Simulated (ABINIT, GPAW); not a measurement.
This is a calculation of TePtSe for GPAW 26.7.0 (ASE script). The cell comes from a database or a generator and needn't be the stable form of this composition.

File run.py:

```python
from ase import Atoms
from ase.dft.bandgap import bandgap
from ase.io import write
from ase.units import Bohr, GPa
from gpaw import GPAW, PW, setup_paths
from gpaw.elf import elf_from_dft_calculation

setup_paths.insert(0, '.')

atoms = Atoms(['Pt', 'Te', 'Se'],
              cell=[[3.9076674072, 0.0, 0.0],
                    [-1.9538337036, 3.3841392442, 0.0],
                    [0.0, 0.0, 5.34241448]],
              scaled_positions=[[0.3333333333, 0.6666666667, 0.99248566],
                                [0.0, 0.0, 0.25261467],
                                [0.6666666667, 0.3333333333, 0.75489867]],
              pbc=True)

calc = GPAW(mode=PW(600),
            xc='PBEsol',
            kpts={'size': (8, 8, 5), 'gamma': True},
            occupations={'name': 'fermi-dirac', 'width': 0.05},
            nbands=26,
            convergence={'density': 1e-05, 'energy': 1e-05},
            maxiter=150,
            txt='gpaw.txt')
atoms.calc = calc
energy = atoms.get_potential_energy()
forces = atoms.get_forces()
stress = atoms.get_stress()
calc.write('gs.gpw')
write('result.traj', atoms)
print(f'Energy: {energy:.6f} eV')
print('Forces (eV/A):')
print(forces.round(4))
print('Stress (GPa):', (stress / GPa).round(3))
print('Fermi level:', round(calc.get_fermi_level(), 4), 'eV')
print(f'Gap: {bandgap(calc)[0]:.4f} eV, direct: {bandgap(calc, direct=True)[0]:.4f} eV')

# fields on the real-space grid
write('density.cube', atoms, data=calc.get_pseudo_density() * Bohr**3)
write('potential.cube', atoms, data=calc.get_electrostatic_potential())
write('elf.cube', atoms, data=elf_from_dft_calculation(calc).data)
```

Potentials or basis: PAW data sets generated in the run's folder for this functional, pw.

Command:

```console
$ gpaw-setup -f PBEsol Pt Se Te
$ OMP_NUM_THREADS=1 python run.py
```

Problem. What does the same run look like in ABINIT 10.8.3 (patched build)? Potentials or basis there: PseudoDojo NC SR PBEsol v0.4.1 standard, cutoff 1170 eV.

Solution. As run (cutoffs and basis follow the program's own potentials, and thresholds, step limits or extra output files can differ):

File run.abi:

```
pp_dirpath "./"
pseudos "Pt.upf, Te.upf, Se.upf"

acell 3.9076674072 3.9076674072 5.34241448 Angstrom
rprim
     1.0000000000     0.0000000000     0.0000000000
    -0.5000000000     0.8660254038     0.0000000000
     0.0000000000     0.0000000000     1.0000000000
ntypat 3
znucl 78 52 34
natom 3
typat 1 2 3
xred
     0.3333333333     0.6666666667     0.9924856600
     0.0000000000     0.0000000000     0.2526146700
     0.6666666667     0.3333333333     0.7548986700

ecut 43.0

kptopt 1
ngkpt 8 8 5
nshiftk 1
shiftk 0.0 0.0 0.0

ixc -116133

nband 30
occopt 3
tsmear 0.05 eV

nstep 100
tolvrs 1.0e-10

iomode 3
prtwf 0
prtden 0
prteig 0
prtebands 0
enunit 1
```

Potentials or basis: PseudoDojo NC SR PBEsol v0.4.1 standard.

Run with:

```bash
$ abinit run.abi > log 2>&1
```

Both were run:

|  | GPAW | ABINIT |
| --- | --- | --- |
| Pressure | -2.8 GPa | -2.2 GPa |

The potentials hold 28 and 50 valence electrons a cell.

Pressure is positive in compression.

Wall-clock with 3 atoms in the input: PBEsol single point in GPAW, 47 s, on one thread of Arm Neoverse V2. Time covers all that its run computed. The hosts were shared with other jobs, which can slow a run.
